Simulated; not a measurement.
A run of the program:

input.yaml

```yaml
crystal:
  lattice:
    - [2.6205428149, 0.0, 0.0]
    - [-1.3102714075, 2.2694566494, 0.0]
    - [0.0, 0.0, 2.46635439]
  atoms:
    - { symbol: Si, position: [0.0, 0.0, 0.0] }
hamiltonian:
  xc: blyp
  pseudopotentials: { kind: paw }
kpoints:
  mp_grid: { grid: [12, 12, 11] }
scf:
  occupations: { method: fermi_dirac, width: 0.05 }
output:
  forces: true
  stress: true
  eigenvalues: true
  write_density: true
  write_potential: true
  elf: true
  volumetric_format: npy
relax:
  f_tol: 0.01
  max_steps: 40
  cell: { stress_tol: 0.05 }
```

Potentials or basis: built-in PAW.

Launch:

```console
$ dft run input.yaml --threads 2 --pin off --max-ram 5632MiB --backend cpu --events-out ev --progress --plain --runs-dir out
```

Hardware: 2 threads of Arm Neoverse V1, on a shared host.

Problem. How long does it take, and how much memory?

Solution. It took 4.5 s on 2 threads of Arm Neoverse V1, with other jobs on the host, peak memory 0.27 GiB. Counts: scf iterations 31, plane waves 327, k points 114, bands 6, ion steps 8.
